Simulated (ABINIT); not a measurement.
Set up this calculation in ABINIT 10.8.3 (patched build), as the native input.

```yaml
Task: single point
Functional: PBE
Potentials_or_basis: JTH PAW PBE v2.0
Cutoff: 707 eV
k_mesh: 7 × 7 × 7
Occupations: fermi-dirac, width 0.05 eV
Spin: collinear spin, ferromagnetic start
Starting_moments: "[0.0, 3.0, 0.0, 0.0, 0.0] μB"
Fine-grid_cutoff: 1306.15 eV
Exchange_and_correlation_inside_the_PAW_spheres: full angular mesh (pawxcdev 0, this build's default; the released program takes 1)
```

The structure of BaFeO3 lies in POSCAR:

```
BaFeO3
1.0
    4.0200000000      0.0000000000      0.0000000000
    0.0000000000      4.0200000000      0.0000000000
    0.0000000000      0.0000000000      4.0200000000
Ba Fe O
1 1 3
Direct
    0.0000000000      0.0000000000      0.0000000000  Ba
    0.5000000000      0.5000000000      0.5000000000  Fe
    0.5000000000      0.0000000000      0.5000000000  O
    0.0000000000      0.5000000000      0.5000000000  O
    0.5000000000      0.5000000000      0.0000000000  O
```

The input as run:

run.abi

```
pp_dirpath "./"
pseudos "Ba.GGA_PBE-JTH.xml, Fe.GGA_PBE-JTH.xml, O.GGA_PBE-JTH.xml"

structure "poscar:POSCAR"
natom 5

ecut 707.496042 eV
pawecutdg 48.0

kptopt 1
ngkpt 7 7 7
nshiftk 1
shiftk 0.0 0.0 0.0

ixc 11

nband 28
occopt 3
tsmear 0.00183747

nsppol 2
spinat
     0.0000000000     0.0000000000     0.0000000000
     0.0000000000     0.0000000000     3.0000000000
     0.0000000000     0.0000000000     0.0000000000
     0.0000000000     0.0000000000     0.0000000000
     0.0000000000     0.0000000000     0.0000000000

nstep 100
tolvrs 1.0e-9

iomode 3
prtwf 0
prtden 0
prteig 0
prtebands 0
```

Potentials or basis: JTH PAW PBE v2.0.

The run is started by

```sh
$ abinit run.abi > log 2>&1
```

It gave:

```json
{
  "Pressure": "-5.3 GPa",
  "Band gap on the k mesh": "none (metal or under the smearing width)",
  "Net moment": "3.86 μB per cell",
  "Site moments": "Ba +0.01; Fe +3.18; O +0.16 μB",
  "Valence electrons inside the program's atomic spheres": "Ba 6.54; Fe 14.09; O 4.47"
}
```

Caveat: this set's barium file shifts pressures by 1.5 GPa and gaps by 0.1 eV against other sets; a cell with one magnetic atom can't hold antiferromagnetic order, which such compounds often take; semilocal functionals often make such compounds metallic where correlation or magnetic order opens a gap, which also shifts bond lengths.

Wall time 4.4 min on 1 thread of Arm Neoverse V1 (shared host), peak memory 0.22 GiB.
